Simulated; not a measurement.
# CuO (Tenorite) (C2/c): further runs

One crystal, CuO (Tenorite), is run at these levels: rPW86-PBE+rVV10; tasks: single point, equation of state.

Everything below comes from runs of the program. Logs are shortened: lines on timing, memory, paths and dates and some standing lists are left out, and cuts for length are marked.

### 1 The crystal as given

Symmetry: C2/c, No. 15, monoclinic system. The conventional cell has a = 4.684 Å, b = 3.423 Å, c = 5.129 Å, α = 90.00°, β = 99.54°, γ = 90.00°. Cu (site symmetry -1) has 4 O at 1.95 to 1.96 Å as nearest neighbours. O (site symmetry 2) has 4 Cu at 1.95 to 1.96 Å as nearest neighbours.

### 2 Single point, rPW86-PBE+rVV10, 9.53 Å³/atom (volume scaled by 0.94)

The input, input.yaml:

```yaml
crystal:
  lattice:
    - [2.2940437287, -1.6763657078, 0.0]
    - [2.2940437287, 1.6763657078, 0.0]
    - [-0.8326750593, 0.0, 4.9546185987]
  atoms:
    - { symbol: Cu, position: [0.5, 0.0, 0.5] }
    - { symbol: Cu, position: [0.0, 0.5, 0.0] }
    - { symbol: O, position: [0.4184, 0.5816, 0.75] }
    - { symbol: O, position: [0.5816, 0.4184, 0.25] }
hamiltonian:
  xc: { exchange: rpw86, correlation: pbe }
  pseudopotentials: { kind: paw }
  dispersion: rvv10
kpoints:
  mp_grid: { grid: [10, 10, 5] }
scf:
  occupations: { method: fermi_dirac, width: 0.05 }
output:
  forces: true
  stress: true
  eigenvalues: true
```

Potentials or basis: built-in PAW.

The run is started by

```console
$ dft run input.yaml --threads 2 --pin off --max-ram 5120MiB --backend cpu --events-out ev --progress --plain --runs-dir out
```

Log:

```text
Warning: RAYON_NUM_THREADS=2 ignored (pool sized by the plan → 2); use --threads N
Engine: dft, x86_64-unknown-linux-gnu
Pseudopotentials: kind: paw
Pseudopotential: Cu, paw, valence charge 19, recommended cutoff 420 eV (normal), Cu.paw
Pseudopotential: O, paw, valence charge 6, recommended cutoff 420 eV (normal), O.paw
Functional definition: unnamed
  exchange = rpw86_x
  correlation = pbe_c + rvv10(6.3, 0.0093)
Crystal: 4 atoms, lattice volume = 38.108 Å³
Basis set: ecut = 420 eV, 759 PW (Γ), exchange–correlation on 48×48×80 points (8 copies of the dense FFT grid, shifted against one another)
Bands: 30, of which v1, the nominal top of the filled ones, is band 25 counted from 1 (24 counted from 0)
Symmetry: 4 space group operations
Space group: C2/c (ITA 15), of the structure as read, at distance tolerance 3.4e-5 Å
k-points: 141 of 500
Non-local potential: Cu, projectors of the file, l = 0: 3, l = 1: 2, l = 2: 3, l = 3: 1
Non-local potential: O, projectors of the file, l = 0: 2, l = 1: 2, l = 2: 1
PAW form: soft (Blöchl's): semilocal exchange-correlation on the pseudo side does not see the compensation charge
rVV10 density: all electrons in the spheres
PAW frozen core: Cu, regenerated for the run's functional, and the local potential with it (the file was generated under x = pbe(κ = 0.804, μ = 0.2195149727645171), c = pbe(β = 0.06672455060314922))
PAW frozen core: O, regenerated for the run's functional, and the local potential with it (the file was generated under x = pbe(κ = 0.804, μ = 0.2195149727645171), c = pbe(β = 0.06672455060314922))
PAW one-centre angular grid: Cu, 590 points (default); XC on 64 Gauss nodes
PAW one-centre angular grid: O, 110 points (default); XC on 64 Gauss nodes
Initial density: superposition of atomic densities (neutral atoms: chi_scale 0, normalization atom), corrected by the library's trained network
Initial wavefunctions: pseudopotential atomic-orbital guess
Functional: x = rpw86, c = pbe(β = 0.06672455060314922) + rvv10(b = 6.3, C = 0.0093)
SCF iter   1: F=—  HF=-14443.873259 eV  |F-HF|=—  |Δ(HF+E_count)|=         —  Δρ=2.47e-2  dr2=1.49e-1  ethr=1.77e-3  ⟨swp⟩=5.8  Hψ=14665  notcnv=0
preconditioner: auto → Kerker (q_TF=auto, 2.855 Å⁻¹)  [metal: Δε(μ)=0.014 eV  Ē_g=11.643 eV  σ=0.050 eV  W_gap=0.07  n_scr=18 (ndim 8)  ℏωp=35.1 eV  f_vac=0.000  D(μ)=2.33/eV (n_scr^D=26)]
SCF iter   2: F=—  HF=-14443.846096 eV  |F-HF|=—  |Δ(HF+E_count)|=   2.72e-2  Δρ=7.55e-3  dr2=1.51e-2  ethr=2.97e-4  ⟨swp⟩=2.8  Hψ=7665  notcnv=0
SCF iter   3: F=—  HF=-14443.842923 eV  |F-HF|=—  |Δ(HF+E_count)|=   3.17e-3  Δρ=3.06e-3  dr2=2.77e-3  ethr=3.01e-5  ⟨swp⟩=2.1  Hψ=6767  notcnv=0
SCF iter   4: F=—  HF=-14443.842469 eV  |F-HF|=—  |Δ(HF+E_count)|=   4.54e-4  Δρ=6.60e-4  dr2=9.59e-5  ethr=5.54e-6  ⟨swp⟩=2.4  Hψ=6316  notcnv=0
SCF iter   5: F=—  HF=-14443.842483 eV  |F-HF|=—  |Δ(HF+E_count)|=   1.37e-5  Δρ=1.35e-4  dr2=4.45e-6  ethr=1.92e-7  ⟨swp⟩=2.0  Hψ=6343  notcnv=0
SCF iter   6: F=—  HF=-14443.842483 eV  |F-HF|=—  |Δ(HF+E_count)|=   4.87e-7  Δρ=3.40e-5  dr2=3.83e-7  ethr=8.90e-9  ⟨swp⟩=2.5  Hψ=7272  notcnv=0
SCF iter   7: F=-14443.842483 eV  HF=-14443.842483 eV  |F-HF|=1.87e-8  |Δ(HF+E_count)|=   1.48e-7  Δρ=1.29e-5  dr2=5.68e-8  ethr=2.00e-10  ⟨swp⟩=4.2  Hψ=15848  notcnv=0
SCF 1 converged in 7 iterations: F = -14443.842483 eV  dr2 = 5.68e-8
SCF converged after 7 iterations
Free energy (F): -14443.842483 eV
Harris-Foulkes:  -14443.842483 eV  (|F-HF|=1.87e-8)
Internal energy: -14443.824134 eV  (E = F + TS)
E sigma→0 (E₀):  -14443.833308 eV
Entropy (-TS):   -0.018349 eV (-4.587 meV/atom)
Fermi energy:    13.588690 eV
--- Per-component energies (eV) ---
  E_band       = -805.757787
  E_kinetic    = 948.849354
  E_local      = -9416.119725  (includes V_loc(G=0)·N_el)
  E_nonlocal   = 865.219586
  E_hartree    = 4092.100021
  E_xc         = -322.837754
  E_vxc        = -416.981209  (∫ρ·V_xc dr)
  E_paw        = -3705.369680  (= ΣΔE_a)
  E_vpaw       = -970.927574  (= ΣTr[D̂ρ^β])
  E_aug_tail   = 0.004255  (compensation charges beyond the density's cutoff)
  E_ewald      = -6905.291809
  E_core_change = -0.378382  (= ΣΔE_core)
  E_smearing   = -0.018349  (= −TS)
  E_closure    = 0.000000  (closes the sum)
  Σ components = -14443.842483   (vs F -14443.842483, Δ=0.00e0)
--- Forces (eV/Å), atoms counted from 1 ---
  atom   1  Cu     0.00000000    -0.00000000     0.00000000
  atom   2  Cu     0.00000000     0.00000000     0.00000000
  atom   3  O      0.00000000     0.00271527     0.00000000
  atom   4  O      0.00000000    -0.00271527     0.00000000
  max |Σ_I F_I| component: 1.26e-29 eV/Å
--- Stress (GPa, compression-positive) ---
       22.470198       0.000000      -3.368360
        0.000000      19.682752       0.000000
       -3.368355       0.000000      24.280141
  P = ⅓ Tr σ = 22.1444 GPa (221.444 kbar)
--- Band table (eV; the first three rows and the last of 141) ---
  k-point 0: bands = ["-99.5702", "-99.5693", "-56.9329", "-56.9326", "-56.8958", "-56.8842", "-56.4862", "-56.4855", "-6.9816", "-5.4654", "4.7522", "7.5143", "7.9220", "9.9045", "10.1215", "10.1488", "10.1701", "10.2885", "10.6004", "10.6905", "10.9466", "11.1372", "11.2055", "11.7377", "13.7896", "14.5847", "15.4860", "19.6595", "21.9889", "27.0696"]
  k-point 1: bands = ["-99.5700", "-99.5693", "-56.9328", "-56.9326", "-56.8947", "-56.8853", "-56.4861", "-56.4856", "-6.8612", "-5.6431", "5.1652", "7.6038", "7.9606", "9.2921", "9.5527", "9.6082", "10.3073", "10.5083", "10.7960", "10.8302", "11.0533", "11.2677", "11.4736", "11.6239", "13.7469", "14.4151", "16.0154", "19.1675", "22.7813", "27.1163"]
  k-point 2: bands = ["-99.5698", "-99.5695", "-56.9327", "-56.9326", "-56.8919", "-56.8883", "-56.4860", "-56.4858", "-6.5270", "-6.0667", "6.2689", "7.7432", "7.8296", "8.0299", "9.1337", "9.1942", "10.4717", "10.5779", "10.8861", "10.9803", "11.0215", "11.2634", "11.7584", "11.8847", "13.7130", "14.0108", "17.1183", "18.2300", "24.4802", "26.4274"]
  k-point 140: bands = ["-99.5679", "-99.5677", "-56.9502", "-56.9485", "-56.8905", "-56.8881", "-56.4974", "-56.4962", "-5.3887", "-5.2788", "6.1429", "6.7041", "7.3929", "7.5144", "7.9242", "8.3177", "10.4193", "10.7466", "11.0961", "11.1183", "11.6543", "11.6764", "12.0949", "12.2168", "12.8781", "13.5677", "18.0582", "19.2895", "22.4236", "23.2123"]
```

It took 6.2 s on 2 threads of Intel Xeon Platinum 8259CL at 2.50GHz (Skylake/Cascade Lake), shared host; peak memory 0.5 GiB.

What came out:

```yaml
Free_energy: -14443.8425 eV
Pressure: 22.1 GPa
Band_gap_on_the_k_mesh: none (metal or under the smearing width)
```

Caveat: the pressure holds a Pulay correction of +0.8 GPa for the finite cutoff; the run has no spin polarisation; semilocal functionals often make such compounds metallic where correlation or magnetic order opens a gap, which also shifts bond lengths; pairwise dispersion overbinds metals, which lowers pressure and volume; the PAW data sets come from PBE, with cores solved anew for the run's functional, which leaves a small shift of forces and pressure.

### 3 Single point, rPW86-PBE+rVV10, 9.73 Å³/atom (volume scaled by 0.96)

input.yaml: that of step 2 with these lines changed.

```diff
@@ -2,5 +2,5 @@
   lattice:
-    - [2.2940437287, -1.6763657078, 0.0]
-    - [2.2940437287, 1.6763657078, 0.0]
-    - [-0.8326750593, 0.0, 4.9546185987]
+    - [2.3101994985, -1.6881714891, 0.0]
+    - [2.3101994985, 1.6881714891, 0.0]
+    - [-0.8385391614, 0.0, 4.9895114286]
   atoms:
```

Potentials or basis: built-in PAW.

The run is started by

```console
$ dft run input.yaml --threads 2 --pin off --max-ram 5120MiB --backend cpu --events-out ev --progress --plain --runs-dir out
```

Run time: 5.6 s. Hardware: 2 threads of Intel Xeon Platinum 8259CL at 2.50GHz (Skylake/Cascade Lake), shared host; peak memory 0.5 GiB.

The run converged. Its results:

```
Free energy            : -14443.9411 eV
Pressure               : 16.9 GPa
Largest force          : 0.076 eV/Å
Band gap on the k mesh : none (metal or under the smearing width)
```

Caveat: the pressure holds a Pulay correction of +0.8 GPa for the finite cutoff; the run has no spin polarisation; semilocal functionals often make such compounds metallic where correlation or magnetic order opens a gap, which also shifts bond lengths; pairwise dispersion overbinds metals, which lowers pressure and volume; the PAW data sets come from PBE, with cores solved anew for the run's functional, which leaves a small shift of forces and pressure.

### 4 Single point, rPW86-PBE+rVV10, 9.93 Å³/atom (volume scaled by 0.98)

input.yaml: that of step 3 with these lines changed.

```diff
@@ -2,5 +2,5 @@
   lattice:
-    - [2.3101994985, -1.6881714891, 0.0]
-    - [2.3101994985, 1.6881714891, 0.0]
-    - [-0.8385391614, 0.0, 4.9895114286]
+    - [2.3261324123, -1.699814419, 0.0]
+    - [2.3261324123, 1.699814419, 0.0]
+    - [-0.8443223728, 0.0, 5.0239229397]
   atoms:
```

The run is started by

```console
$ dft run input.yaml --threads 2 --pin off --max-ram 5120MiB --backend cpu --events-out ev --progress --plain --runs-dir out
```

It took 5.8 s on 2 threads of Intel Xeon Platinum 8259CL at 2.50GHz (Skylake/Cascade Lake), shared host; peak memory 0.5 GiB.

It converged, with:

```yaml
Free_energy: -14444.0145 eV
Pressure: 12.2 GPa
Largest_force: 0.148 eV/Å
Band_gap_on_the_k_mesh: none (metal or under the smearing width)
```

Caveat: the pressure holds a Pulay correction of +0.8 GPa for the finite cutoff; the run has no spin polarisation; semilocal functionals often make such compounds metallic where correlation or magnetic order opens a gap, which also shifts bond lengths; pairwise dispersion overbinds metals, which lowers pressure and volume; the PAW data sets come from PBE, with cores solved anew for the run's functional, which leaves a small shift of forces and pressure.

### 5 Single point, rPW86-PBE+rVV10, 10.13 Å³/atom

input.yaml: that of step 4 with these lines changed.

```diff
@@ -2,5 +2,5 @@
   lattice:
-    - [2.3261324123, -1.699814419, 0.0]
-    - [2.3261324123, 1.699814419, 0.0]
-    - [-0.8443223728, 0.0, 5.0239229397]
+    - [2.34185, -1.7113, 0.0]
+    - [2.34185, 1.7113, 0.0]
+    - [-0.8500274268, 0.0, 5.0578693947]
   atoms:
```

The run is started by

```console
$ dft run input.yaml --threads 2 --pin off --max-ram 5120MiB --backend cpu --events-out ev --progress --plain --runs-dir out
```

Wall time 5.6 s (2 threads of Intel Xeon Platinum 8259CL at 2.50GHz (Skylake/Cascade Lake), shared host); peak memory 0.51 GiB.

The run converged. Its results:

```
Free energy            : -14444.0654 eV
Pressure               : 8.0 GPa
Largest force          : 0.214 eV/Å
Band gap on the k mesh : none (metal or under the smearing width)
```

Caveat: the pressure holds a Pulay correction of +0.8 GPa for the finite cutoff; the run has no spin polarisation; semilocal functionals often make such compounds metallic where correlation or magnetic order opens a gap, which also shifts bond lengths; pairwise dispersion overbinds metals, which lowers pressure and volume; the PAW data sets come from PBE, with cores solved anew for the run's functional, which leaves a small shift of forces and pressure.

### 6 Single point, rPW86-PBE+rVV10, 10.34 Å³/atom (volume scaled by 1.02)

input.yaml: that of step 5 with these lines changed.

```diff
@@ -2,5 +2,5 @@
   lattice:
-    - [2.34185, -1.7113, 0.0]
-    - [2.34185, 1.7113, 0.0]
-    - [-0.8500274268, 0.0, 5.0578693947]
+    - [2.3573593924, -1.7226334429, 0.0]
+    - [2.3573593924, 1.7226334429, 0.0]
+    - [-0.8556569116, 0.0, 5.0913661947]
   atoms:
```

Potentials or basis: built-in PAW.

The run is started by

```console
$ dft run input.yaml --threads 2 --pin off --max-ram 5120MiB --backend cpu --events-out ev --progress --plain --runs-dir out
```

It took 5.3 s on 2 threads of Intel Xeon Platinum 8259CL at 2.50GHz (Skylake/Cascade Lake), shared host; peak memory 0.51 GiB.

It converged, with:

```
Free energy            : -14444.0962 eV
Pressure               : 4.2 GPa
Largest force          : 0.275 eV/Å
Band gap on the k mesh : none (metal or under the smearing width)
```

Caveat: the pressure holds a Pulay correction of +0.8 GPa for the finite cutoff; the run has no spin polarisation; semilocal functionals often make such compounds metallic where correlation or magnetic order opens a gap, which also shifts bond lengths; pairwise dispersion overbinds metals, which lowers pressure and volume; the PAW data sets come from PBE, with cores solved anew for the run's functional, which leaves a small shift of forces and pressure.

### 7 Single point, rPW86-PBE+rVV10, 10.54 Å³/atom (volume scaled by 1.04)

input.yaml: that of step 6 with these lines changed.

```diff
@@ -2,5 +2,5 @@
   lattice:
-    - [2.3573593924, -1.7226334429, 0.0]
-    - [2.3573593924, 1.7226334429, 0.0]
-    - [-0.8556569116, 0.0, 5.0913661947]
+    - [2.3726673498, -1.7338196878, 0.0]
+    - [2.3726673498, 1.7338196878, 0.0]
+    - [-0.861213281, 0.0, 5.1244279405]
   atoms:
@@ -22 +22,5 @@
   eigenvalues: true
+  write_density: true
+  write_potential: true
+  elf: true
+  volumetric_format: npy
```

The run is started by

```console
$ dft run input.yaml --threads 2 --pin off --max-ram 5120MiB --backend cpu --events-out ev --progress --plain --runs-dir out
```

Run time: 7.5 s. Hardware: 2 threads of Intel Xeon Platinum 8259CL at 2.50GHz (Skylake/Cascade Lake), shared host; peak memory 0.52 GiB.

It converged, with:

* Free energy: -14444.1088 eV
* Pressure: 0.8 GPa
* Largest force: 0.330 eV/Å
* Band gap on the k mesh: none (metal or under the smearing width)

Caveat: the pressure holds a Pulay correction of +0.8 GPa for the finite cutoff; the run has no spin polarisation; semilocal functionals often make such compounds metallic where correlation or magnetic order opens a gap, which also shifts bond lengths; pairwise dispersion overbinds metals, which lowers pressure and volume; the PAW data sets come from PBE, with cores solved anew for the run's functional, which leaves a small shift of forces and pressure.

### 8 Single point, rPW86-PBE+rVV10, 10.74 Å³/atom (volume scaled by 1.06)

input.yaml: that of step 7 with these lines changed.

```diff
@@ -2,5 +2,5 @@
   lattice:
-    - [2.3726673498, -1.7338196878, 0.0]
-    - [2.3726673498, 1.7338196878, 0.0]
-    - [-0.861213281, 0.0, 5.1244279405]
+    - [2.3877802882, -1.744863423, 0.0]
+    - [2.3877802882, 1.744863423, 0.0]
+    - [-0.8666988638, 0.0, 5.157068489]
   atoms:
@@ -22,5 +22 @@
   eigenvalues: true
-  write_density: true
-  write_potential: true
-  elf: true
-  volumetric_format: npy
```

The run is started by

```console
$ dft run input.yaml --threads 2 --pin off --max-ram 5120MiB --backend cpu --events-out ev --progress --plain --runs-dir out
```

Run time: 6.6 s. Hardware: 2 threads of Intel Xeon Platinum 8259CL at 2.50GHz (Skylake/Cascade Lake), shared host; peak memory 0.51 GiB.

The run converged. Its results:

```
Free energy            : -14444.1051 eV
Pressure               : -2.2 GPa
Largest force          : 0.381 eV/Å
Band gap on the k mesh : none (metal or under the smearing width)
```

Caveat: the pressure holds a Pulay correction of +0.7 GPa for the finite cutoff; the run has no spin polarisation; semilocal functionals often make such compounds metallic where correlation or magnetic order opens a gap, which also shifts bond lengths; pairwise dispersion overbinds metals, which lowers pressure and volume; the PAW data sets come from PBE, with cores solved anew for the run's functional, which leaves a small shift of forces and pressure.

### 9 Equation of state, rPW86-PBE+rVV10

Potentials or basis: built-in PAW.

This step only gathers the single runs of the series.

Results:

| Property | Result |
| --- | --- |
| Equilibrium volume | 10.59 Å³/atom |
| Bulk modulus at fixed shape and positions | 163 GPa |
| Pressure derivative of the bulk modulus | 4.7 |

Energy against volume, from the lowest point:
| volume (Å³/atom) | energy (meV/atom) |
| --- | --- |
| 9.527 | 66.57 |
| 9.730 | 41.91 |
| 9.932 | 23.56 |
| 10.135 | 10.83 |
| 10.338 | 3.15 |
| 10.540 | 0.00 |
| 10.743 | 0.91 |

Caveat: the potentials were made for another functional, which shifts forces and pressure; the cell was scaled at fixed shape and fractional positions, which overstates the stiffness of a crystal with free parameters, most of all of layers and chains; the run has no spin polarisation.
